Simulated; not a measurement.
HBr on a (101) slab of Sn (I4/mmm (No. 139)), 3 planes, outer planes Sn (top) and Sn (bottom), 1 a cell of 39.1 Å², relaxed and still whole (its atoms last):

```
CELL_PARAMETERS angstrom
6.51328 0.00000 0.00000
-3.25664 6.01076 0.00000
0.00000 0.00000 24.39036
ATOMIC_POSITIONS crystal
Sn 0.14677 0.29355 0.32800
Sn 0.14677 0.79355 0.32800
Sn 0.64677 0.29355 0.32800
Sn 0.64677 0.79355 0.32800
Sn 0.30377 0.61042 0.43142
Sn 0.30950 0.11424 0.43163
Sn 0.80675 0.61778 0.43177
Sn 0.81024 0.11737 0.43158
Sn 0.46893 0.93011 0.53435
Sn 0.46779 0.43786 0.53519
Sn 0.97088 0.93950 0.53539
Sn 0.96531 0.43504 0.53603
Br 0.32525 0.13744 0.67767
H 0.38347 0.05015 0.62863
```

All numbers below come from DFT PBE+D3(BJ), scalar-relativistic, plane waves, PAW. Cutoff 420 eV; k points 3×3×1 on the computed 14-atom cell (Γ-centred); Gaussian smearing, width 0.10 eV; no spin polarisation. A dipole correction removes the field between periodic images along c.

It binds with 0.28 eV a molecule against the clean slab and the free molecule (no zero-point or thermal terms); its shortest contact is H–Sn 2.59 Å. Take first-order desorption with no barrier to adsorption, no reaction on the face and an assumed prefactor of 10^13 s⁻¹.

(1) How long does a molecule stay at 473 K?

(2) Where does its peak lie in a desorption experiment heated at 5 K/s?

(3) Is this physisorption or chemisorption?

## Answers

(1) τ = ν⁻¹·exp(E/k_BT) with k_BT = 0.0408 eV: E/k_BT = 6.9, so τ ≈ 1×10^-10 s. At about one hit a site a second (10⁻⁶ mbar) the coverage is near τ × 1 s⁻¹, so a layer needs more than atmospheric pressure.

(2) The peak obeys E/(k_B·T_p²) = (ν/β)·exp(−E/k_BT_p). Solving gives T_p ≈ 110 K (E/k_BT_p = 29.6). An error of 0.1 eV in E moves it by about 39 K, and larger molecules have larger prefactors, which lowers it.

(3) The tightest contact, Br–Sn 3.92 Å, is 1.51 times the sum of covalent radii, and deformation and lateral interaction add up to +0.01 eV; under 0.01 e cross the plane between them. This is physisorption.

The reference crystal is a form of Sn, which isn't its usual structure.

Wall times, where recorded: PBE+D3(BJ) cell relaxation, 2.8 s; PBE+D3(BJ) single point (3 runs, 2 to 14 atoms), 1.5 to 8.3 s each; PBE+D3(BJ) relaxation (5 runs, 2 to 14 atoms), 13 to 98 s each. They ran on 4 threads of various AMD EPYC, Arm Neoverse and Intel Xeon processors. Launch command of the longest: `dft run input.yaml --threads 4 --pin off --max-ram 12288MiB --backend cpu --events-out ev --progress --plain --runs-dir out`. The times give a sense of scale, and aren't a controlled comparison. The hosts were shared, so the times are rough. The program was a development build.
